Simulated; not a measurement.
# Run record: KMnF₃

We look at KMnF₃: a measured crystal structure (space group Pm-3m), with 5 atoms per cell. Source: COD entry 2102560; the sample's temperature and pressure aren't taken into account, and it need not be the stable phase.

Theory: development build ahead of 0.2.0, DFT, PBE, PAW, plane waves, scalar-relativistic.

Input file:

```yaml
crystal:
  lattice:
    - [4.185, 0.0, 0.0]
    - [0.0, 4.185, 0.0]
    - [0.0, 0.0, 4.185]
  atoms:
    - { symbol: F, position: [0.5, 0.0, 0.0] }
    - { symbol: F, position: [0.0, 0.5, 0.0] }
    - { symbol: F, position: [0.0, 0.0, 0.5] }
    - { symbol: K, position: [0.5, 0.5, 0.5] }
    - { symbol: Mn, position: [0.0, 0.0, 0.0] }
hamiltonian:
  xc: pbe
  pseudopotentials: { kind: paw }
basis:
  ecutwfc: 420
kpoints:
  mp_grid: { grid: [6, 6, 6] }
scf:
  occupations: { method: fermi_dirac, width: 0.001 }
  lower_state_search: "off"
  algorithm: density_mixing
  max_iter: 80
  mixing: {}
output:
  forces: true
  stress: true
```

The run was started with:
```sh
dft run input.yaml --threads 2 --pin off --max-ram 5120MiB --backend cpu --events-out ev --progress --plain --runs-dir out
```

Program output, abridged:

```
Pseudopotentials: kind: paw
Pseudopotential: F, paw, valence charge 7, recommended cutoff 420 eV (normal), F.paw
Pseudopotential: K, paw, valence charge 9, recommended cutoff 420 eV (normal), K.paw
Pseudopotential: Mn, paw, valence charge 15, recommended cutoff 420 eV (normal), Mn.paw
Functional definition: PBE
Crystal: 5 atoms, lattice volume = 73.297 Å³
Basis set: ecut = 420 eV, 1365 PW (Γ), exchange–correlation on 60×60×60 points (8 copies of the dense FFT grid, shifted against one another)
Bands: 28, of which v1, the nominal top of the filled ones, is band 23 counted from 1 (22 counted from 0)
Symmetry: 48 space group operations
Space group: Pm-3m (ITA 221), of the structure as read, at distance tolerance 4.2e-5 Å
k-points: 20 of 216
Non-local potential: F, projectors of the file, l = 0: 2, l = 1: 2, l = 2: 1
Non-local potential: K, projectors of the file, l = 0: 3, l = 1: 2, l = 2: 2
Non-local potential: Mn, projectors of the file, l = 0: 3, l = 1: 2, l = 2: 3, l = 3: 1
Initial density: superposition of atomic densities (neutral atoms: chi_scale 0, normalization atom), corrected by the library's trained network
Initial wavefunctions: pseudopotential atomic-orbital guess
Functional: x = pbe(κ = 0.804, μ = 0.2195149727645171), c = pbe(β = 0.06672455060314922)
SCF iter   1: F=—  HF=-7863.299283 eV  |F-HF|=—  |Δ(HF+E_count)|=         —  Δρ=7.91e-3  dr2=7.71e-3  ethr=1.77e-3  ⟨swp⟩=5.7  Hψ=2200  notcnv=0
preconditioner: auto → LDOS  [insulator: Δε(μ)=0.004 eV  Ē_g=13.073 eV  σ=0.001 eV  W_gap=0.72  n_scr=18 (ndim 8)  ℏωp=25.7 eV  f_vac=0.081  D(μ)=28.10/eV (n_scr^D=738)  ε∞_Penn≈4.9  β→1.0]
SCF iter   2: F=—  HF=-7863.302144 eV  |F-HF|=—  |Δ(HF+E_count)|=   2.86e-3  Δρ=5.79e-4  dr2=3.11e-4  ethr=1.71e-5  ⟨swp⟩=2.2  Hψ=1146  notcnv=0  defer=28
SCF iter   3: F=—  HF=-7863.302214 eV  |F-HF|=—  |Δ(HF+E_count)|=   7.00e-5  Δρ=8.57e-4  dr2=4.95e-4  ethr=6.90e-7  ⟨swp⟩=2.1  Hψ=1067  notcnv=0  defer=8
automatic band count: iteration 3 solves 27 bands in place of 28: the levels show a gap, and the empty bands left out lie too high to hold charge; the band table lists the bands solved (type scf.n_extra_bands for more)
SCF iter   4: F=—  HF=-7863.302188 eV  |F-HF|=—  |Δ(HF+E_count)|=   2.62e-5  Δρ=7.59e-4  dr2=4.20e-4  ethr=6.90e-7  ⟨swp⟩=2.0  Hψ=588  notcnv=0  defer=8
SCF iter   5: F=—  HF=-7863.302167 eV  |F-HF|=—  |Δ(HF+E_count)|=   2.10e-5  Δρ=6.89e-4  dr2=3.14e-4  ethr=6.90e-7  ⟨swp⟩=2.0  Hψ=616  notcnv=0  defer=8
SCF iter   6: F=—  HF=-7863.302084 eV  |F-HF|=—  |Δ(HF+E_count)|=   8.28e-5  Δρ=1.80e-4  dr2=2.22e-5  ethr=6.90e-7  ⟨swp⟩=2.4  Hψ=672  notcnv=0  defer=8
SCF iter   7: F=—  HF=-7863.301626 eV  |F-HF|=—  |Δ(HF+E_count)|=   4.59e-4  Δρ=3.89e-5  dr2=4.31e-7  ethr=4.94e-8  ⟨swp⟩=2.8  Hψ=1095  notcnv=0  defer=8
SCF iter   8: F=-7863.301627 eV  HF=-7863.301627 eV  |F-HF|=1.17e-8  |Δ(HF+E_count)|=   6.55e-7  Δρ=7.32e-6  dr2=3.15e-8  ethr=2.22e-10  ⟨swp⟩=4.0  Hψ=1928  notcnv=0
SCF 1 converged in 8 iterations: F = -7863.301627 eV  dr2 = 3.15e-8
  greatest PAW one-centre occupation: 1.000 electrons in one spin orbital (limit 2), on the Mn atom at site 4 (counted from 0), in its partial waves of l = 1
SCF converged after 8 iterations
Free energy (F): -7863.301627 eV
Harris-Foulkes:  -7863.301627 eV  (|F-HF|=1.17e-8)
Internal energy: -7863.301528 eV  (E = F + TS)
E sigma→0 (E₀):  -7863.301577 eV
Entropy (-TS):   -0.000099 eV (-0.020 meV/atom)
Fermi energy:    7.139018 eV
--- Per-component energies (eV) ---
  E_band       = -523.869299
  E_kinetic    = 1173.871783
  E_local      = -4936.637200  (includes V_loc(G=0)·N_el)
  E_nonlocal   = 481.835283
  E_hartree    = 1950.660458
  E_xc         = -485.119310
  E_vxc        = -612.882544  (∫ρ·V_xc dr)
  E_paw        = -2686.779418  (= ΣΔE_a)
  E_vpaw       = -531.387981  (= ΣTr[D̂ρ^β])
  E_aug_tail   = 0.006132  (compensation charges beyond the density's cutoff)
  E_ewald      = -3361.139255
  E_smearing   = -0.000099  (= −TS)
  E_closure    = 0.000000  (closes the sum)
  Σ components = -7863.301627   (vs F -7863.301627, Δ=0.00e0)
--- Forces (eV/Å), atoms counted from 1 ---
  atom   1  F      0.00000000    -0.00000000     0.00000000
  atom   2  F      0.00000000     0.00000000     0.00000000
  atom   3  F      0.00000000    -0.00000000    -0.00000000
  atom   4  K      0.00000000    -0.00000000     0.00000000
  atom   5  Mn    -0.00000000    -0.00000000     0.00000000
  max |Σ_I F_I| component: 4.84e-29 eV/Å
--- Stress (GPa, compression-positive) ---
       -7.500074       0.000000       0.000000
        0.000000      -7.500074       0.000000
        0.000000       0.000000      -7.500074
  P = ⅓ Tr σ = -7.5001 GPa (-75.001 kbar)
```

A semilocal functional without U tends to delocalise d and f electrons, and can give a metal where the real compound is an insulator. Spin is off, though the compound may be magnetic.

The run took 1.4 s on 2 threads of Arm Neoverse V1 (shared host), peak memory 0.35 GiB.
